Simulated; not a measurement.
BAsO4, single run

The input file (plane waves):

```yaml
crystal:
  lattice:
    - [0.0, 4.532159, 0.0]
    - [4.532159, 0.0, 0.0]
    - [2.266079, 2.266079, -3.457596]
  atoms:
    - { symbol: O, position: [0.40589, 0.29022, 0.73524] }
    - { symbol: O, position: [0.70978, 0.14113, 0.26476] }
    - { symbol: O, position: [0.85887, 0.97454, 0.73524] }
    - { symbol: O, position: [0.02546, 0.59411, 0.26476] }
    - { symbol: As, position: [0.0, 0.0, 0.0] }
    - { symbol: B, position: [0.75, 0.25, 0.5] }
  symmetry: { detect: false }
kpoints:
  mp_grid: { grid: [5, 5, 5], shift: [0, 0, 0] }
magnetization:
  spin_polarized: false
scf:
  occupations: { method: fermi_dirac, width: 0.0163 }
hamiltonian:
  pseudopotentials: { kind: paw }
  xc: pbe
basis:
  ecutwfc: 420
output:
  forces: true
  stress: true
  eigenvalues: true
  write_density: true
  write_potential: true
  elf: true
  volumetric_format: npy
```

The command:

```bash
dft run input.yaml --threads 1 --pin off --max-ram 2560MiB --backend cpu --events-out ev --progress --plain --runs-dir out
```

Origin of the cell: a database entry, scaled a little.

Output (shortened):

```
SCF iter   1: F=—  HF=-7281.901371 eV  Δρ=1.41e-3  dr2=3.44e-4
SCF iter   2: F=—  HF=-7281.902327 eV  Δρ=7.18e-4  dr2=8.79e-5  defer=118
SCF iter   3: F=—  HF=-7281.902683 eV  Δρ=3.00e-4  dr2=1.45e-5  defer=118
SCF iter   4: F=—  HF=-7281.902777 eV  Δρ=6.09e-5  dr2=2.22e-6  defer=118
SCF iter   5: F=—  HF=-7281.902776 eV  Δρ=2.69e-5  dr2=2.80e-7  defer=118
SCF iter   6: F=-7281.902776 eV  HF=-7281.902776 eV  Δρ=6.11e-6  dr2=1.31e-8
SCF 1 converged in 6 iterations: F = -7281.902776 eV  dr2 = 1.31e-8
SCF converged after 6 iterations
Free energy (F): -7281.902776 eV
Harris-Foulkes:  -7281.902776 eV  (|F-HF|=4.52e-9)
Internal energy: -7281.902776 eV  (E = F + TS)
E sigma→0 (E₀):  -7281.902776 eV
Fermi energy:    5.561428 eV
--- Per-component energies (eV) ---
  E_band       = -439.271710
  E_kinetic    = 853.718442
  E_local      = -4150.773361  (includes V_loc(G=0)·N_el)
  E_nonlocal   = -460.454379
  E_hartree    = 1867.369313
  E_xc         = -402.943252
  E_vxc        = -489.756822  (∫ρ·V_xc dr)
  E_paw        = -2554.725518  (= ΣΔE_a)
  E_vpaw       = 73.248441  (= ΣTr[D̂ρ^β])
  E_aug_tail   = 0.009955  (compensation charges beyond the density's cutoff)
  E_ewald      = -2434.103976
  E_smearing   = -0.000000  (= −TS)
  Σ components = -7281.902776   (vs F -7281.902776, Δ=0.00e0)
--- Forces (eV/Å), atoms counted from 1 ---
  atom   1  O     -0.054737     0.548686     0.410670
  atom   2  O      0.548688     0.054717    -0.410673
  atom   3  O      0.054698    -0.548684     0.410673
  atom   4  O     -0.548681    -0.054747    -0.410672
  atom   5  As     0.000007     0.000014     0.000000
  atom   6  B      0.000019     0.000003     0.000002
  max |Σ_I F_I| component: 9.63e-6 eV/Å
--- Stress (GPa, compression-positive) ---
        0.762340       0.000032      -0.000091
       -0.000022       0.762351      -0.000071
       -0.000091      -0.000071       0.200108
  P = ⅓ Tr σ = 0.5749 GPa (5.749 kbar)
```

It ran for 17 s of wall time on 1 CPU thread(s) of a shared host, from the program's own first density.
